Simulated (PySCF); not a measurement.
Runs of PySCF 2.14.0 on AlP. The structure is cubic, space group F-43m (No. 216). The conventional cell has a = 5.451 Å, b = 5.451 Å, c = 5.451 Å, α = 90.00°, β = 90.00°, γ = 90.00°. P (site symmetry -43m) has 4 Al at 2.36 Å as nearest neighbours. Al (site symmetry -43m) is surrounded by 4 P at 2.36 Å. 

```tsv
task	level	gaussian width of the DOS	conv_tol	max_cycle	gap on the mesh (eV)	V0 of scaled cells (Å³/atom)	B0 (GPa)
density of states	PBE	0.15 eV	1e-07 Ha	60	(b)	-	-
equation of state	PBEsol	-	-	-	-	20.78	84
density of states	PBEsol	0.15 eV	1e-07 Ha	60	(a)	-	-
equation of state	PBE	-	-	-	-	20.90	82
```

Alike in all rows: potentials or basis DZVP-MOLOPT-SR/GTH-PBE (potentials made for PBE); no spin polarisation; cell as given; k mesh 8 × 8 × 8; smearing fermi-dirac 0.05 eV.

Q: Fill in the values left out.

A: (a) 1.44; (b) 1.61.

Caveats: the basis of atomic orbitals isn't converged, which shifts pressures, moduli and gaps; the potentials were made for another functional, which shifts forces and pressure (some runs).

A k mesh can miss the band edges.

Cost: 4 timed runs behind this (inputs of 2 atoms) took 2.4 to 20 min of wall time each, on 2 threads of Intel Xeon at 2.5 GHz (Skylake/Cascade Lake). The hosts were shared with other jobs, which can slow a run.
